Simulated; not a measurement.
A calculation with the unnamed code. Plane-wave DFT: an element X is put into a periodic supercell of the crystal below and the atoms relax. X is one of the candidates, and is told by the neutral defect's formation energy over the elements (uncorrected), its moments where the run had spin, and its relaxed neighbours, eight at most.

```
cell
1.0
     0.0000    3.2455    3.2455
     3.2455    0.0000    3.2455
     3.2455    3.2455    0.0000
Cd Te
1 1
Direct
  0.0000 0.0000 0.0000
  0.2500 0.2500 0.2500
```

| quantity | value |
| --- | --- |
| host atoms in supercell | 32 |
| functional | PBEsol |
| wave cutoff | 420 eV |
| k mesh | 2, 2, 2 |
| k shift | 0.5, 0.5, 0.5 mesh steps |
| gaussian smearing | 0.02 eV |
| start displacement | 0 angstrom |
| electrons started on | no chosen atoms |
| candidate elements | Li, C, S, Br, In, Pb |
| found formation energy | 0.931 eV |
| found largest move from host sites | 0.251 angstrom |

| supercell vector | supercell times a (host cell vectors) | supercell times b (host cell vectors) | supercell times c (host cell vectors) |
| --- | --- | --- | --- |
| A | 1 | -3 | 1 |
| B | -3 | 1 | 1 |
| C | 1 | 1 | -3 |

```tsv
change element	change kind	change place a (host cell vectors)	change place b (host cell vectors)	change place c (host cell vectors)
X	on Cd	0	1	-2
```

```tsv
found neighbour element	found neighbour distance (angstrom)
Te	3.062
Te	3.062
Te	3.062
Te	3.062
```

Problem. Which element is X?

Solution. Pb.

Caveats: the atoms kept the symmetry of the start, so a distorted state could lie lower; the supercell is small.

Time and hardware: 4 timed runs behind this (inputs of 2 to 32 atoms) needed 2.3 to 98 s of wall time each, on 8 threads of Arm Neoverse V2. Among them: PBEsol cell relaxation (2 atoms), 4.3 s; PBEsol single point (32 atoms), 25 s; PBEsol relaxation (32 atoms), 98 s. Each time covers all that its run computed. The machines were shared, so the times are rough. The program was a development build.
